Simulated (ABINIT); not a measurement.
A run of ABINIT 10.8.3 (patched build):

The input run.abi:

```
# Datasets
ndtset 3

# Pseudopotentials
pp_dirpath "./"
pseudos "Se.upf, Ti.upf, S.upf"

# Structure
acell 3*1.0 Angstrom
rprim
     3.4882679803     0.0000000000     0.0000000000
    -1.7441339901     3.0209286861     0.0000000000
     0.0000000000     0.0000000000     6.1818937500
ntypat 3
znucl 34 22 16
natom 3
typat 1 2 3
xred
            2/3            1/3   0.2432106800
            1/3            2/3   0.9859768000
            0.0            0.0   0.7708135100

# Plane-wave basis
ecut 43.0

# k points
ngkpt 10 10 6
nshiftk 1
shiftk 0.0 0.0 0.5
istwfk *1

# Exchange and correlation
ixc -116133

# Bands and occupations
occopt 3
tsmear 0.05 eV

# SCF cycle
nstep 80

# Output
iomode 3
prteig 0
prtebands 0

# Dataset 1: ground state
nband1 21
tolvrs1 1.0e-12
prtden1 1
prtwf1 0
kptopt1 1

# Dataset 2: empty bands at fixed density
iscf2 -3
getden2 1
nband2 29
nbdbuf2 4
tolwfr2 1.0e-12
nstep2 120
prtden2 0
kptopt2 1

# Dataset 3: wave functions and velocity matrix elements in the full zone
optdriver3 8
wfk_task3 "wfk_optics_fullbz"
getwfk3 2
nband3 25
kptopt3 1
prtevk3 1
inclvkb3 2
```

File optic.abi:

```
&FILES
 ddkfile_1 = 'runo_DS3_1_EVK.nc',
 ddkfile_2 = 'runo_DS3_2_EVK.nc',
 ddkfile_3 = 'runo_DS3_3_EVK.nc',
 wfkfile = 'runo_DS3_WFK.nc'
/
&PARAMETERS
 broadening = 0.003675,
 domega = 0.002,
 maxomega = 0.8,
 scissor = 0.000000,
 tolerance = 0.002
/
&COMPUTATIONS
 num_lin_comp = 2,
 lin_comp = 11,33,
 num_nonlin_comp = 0
/
```

Potentials or basis: PseudoDojo NC SR PBEsol v0.4.1 standard.

Command:

```sh
$ abinit run.abi > log 2>&1
$ optic optic.abi > optic.log 2>&1
```

Hardware: 1 thread of AMD EPYC 7R43 64-Core Processor (Zen 3) (shared host).

Question: How long does it take, and how much memory?

Answer: Run time: 15 min on 1 thread of AMD EPYC 7R43 64-Core Processor (Zen 3), with other jobs on the host, peak memory 1.7 GiB. Counts: scf iterations 19, mpi ranks 1, k points 66, bands 21, plane waves 5968.
